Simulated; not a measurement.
**Bands of GaIr**

```
CELL_PARAMETERS angstrom
3.00400 0.00000 0.00000
0.00000 3.00400 0.00000
0.00000 0.00000 3.00400
ATOMIC_POSITIONS crystal
Ga 0.00000 0.00000 0.00000
Ir 0.50000 0.50000 0.50000
```

Atom numbers follow the list: Ga1, Ir2.

The geometry is COD entry 1523837, unchecked; take it as a test cell.

No spin–orbit coupling, which matters for the heavy atoms here.

Level of theory: DFT, PBE, all-electron LAPW, scalar-relativistic.

Sampling and basis: a Γ-centred 12×12×12 k mesh, Fermi–Dirac smearing of 0.05 eV, basis error target 0.25 meV/atom, no spin polarisation.

Points in fractions of the reciprocal vectors of this cell: Γ (0, 0, 0), X (0, 0.5, 0), M (0.5, 0.5, 0), R (0.5, 0.5, 0.5). The path joins them by straight lines in the order Γ–X–M–Γ–R–X–R–M; legs that retrace an earlier one aren't tabulated. Energies are in eV from the Fermi level.

(1) Is there a gap?

(2) List the levels between -14 and 7 eV at the symmetry points.

## Answers

(1) none: bands cross the Fermi level, a metal.

(2) 
Γ: -13.08, -5.31 (×2), -1.53 (×3), 3.77 (×3)
X: -8.74, -8.41, -4.98, -3.75 (×2), -1.48, 0.23
M: -8.64, -5.03, -3.55 (×2), -2.73 (×2), -0.22, 2.89, 3.56
R: -6.86 (×3), -1.71, -0.11 (×2), 3.43 (×3), 6.43

The run behind this (2 atoms in its input) needed 37 s on one thread (processor not recorded). Command: `dft run input.yaml --threads 1 --pin off --max-ram 2048MiB --backend cpu --events-out ev --progress --plain --runs-dir out`. The program was a development build.
